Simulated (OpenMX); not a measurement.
# Pt: equation of state with PBE

Pt:

```xyz
1
Lattice="0.0000 1.9609 1.9609 1.9609 0.0000 1.9609 1.9609 1.9609 0.0000" Properties=species:S:1:pos:R:3 pbc="T T T"
Pt    0.0000    0.0000    0.0000
```

```json
{"Program": "OpenMX 3.8.5", "Task": "equation of state", "Functional": "PBE", "Potentials or basis": "OpenMX 2013 PBE set, Pt7.0-s3p2d2, fixed grid of 27 × 27 × 27 points", "k mesh": "13 × 13 × 13", "Occupations": "fermi-dirac, width 0.05 eV", "Spin": "no spin polarisation"}
```

The equilibrium volume is 15.98 Å³/atom (rough: see the caveat). The bulk modulus is 268 GPa (rough).

Energy against volume, from the lowest point:
```csv
volume (Å³/atom),energy (meV/atom)
14.175,215.78
14.477,143.64
14.778,88.65
15.080,47.81
15.381,20.31
15.683,5.01
15.985,0.00
```

Caveat: the minimum lies near or beyond the end of the volumes run; volumes in these bases differ from converged ones by about 1 %, for some elements by several; the basis of atomic orbitals isn't converged, which shifts pressures, moduli and gaps. Spin-orbit coupling is left out, which matters for the levels of Pt.
